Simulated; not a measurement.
Level of theory: DFT PBE, scalar-relativistic, plane waves, PAW.

Cutoff 420 eV; k points 4×4×6 on the computed 4-atom cell (Γ-centred); Gaussian smearing, width 0.02 eV; no spin polarisation.

```
Na C N O
1.0
     4.39522   -4.74427    0.00000
     4.39522    4.74427    0.00000
    -4.09684    0.00000    4.40486
Na C N O
1 1 1 1
Direct
  0.95105 0.95105 0.42971
  0.03701 0.98547 0.96263
  0.12532 0.12532 0.27999
  0.89318 0.89318 0.73118
```

Question: Is this geometry at equilibrium? Which atom feels the largest force?

Answer: It isn't. Atom 2 (C) feels (-2.33, -1.09, 27.90) eV/Å, 28.021 eV/Å in size.

Question: Give all forces and the stress.

Answer:
| atom | Fx | Fy | Fz |
| --- | --- | --- | --- |
| Na1 | 0.425 | -0.026 | -0.383 |
| C2 | -2.325 | -1.092 | 27.903 |
| N3 | 2.370 | -2.269 | -7.532 |
| O4 | -0.470 | 3.387 | -19.988 |
Stress (GPa, compression positive):
```
-0.74  0.54  3.08
 0.54 -0.07 -5.97
 3.08 -5.97  9.04
```

The cell holds chains, and where no dispersion correction was added their binding is poorly described. Some atoms are far too close here, so the PAW spheres overlap strongly and the numbers are rough.

Timing: the PBE single point behind this (4 atoms in its input) needed 28 s of wall time on one thread (processor not recorded). Launch command: `dft run input.yaml --threads 1 --pin off --max-ram 1331MiB --backend cpu --events-out ev --progress --plain --runs-dir out`. The program was a development build.
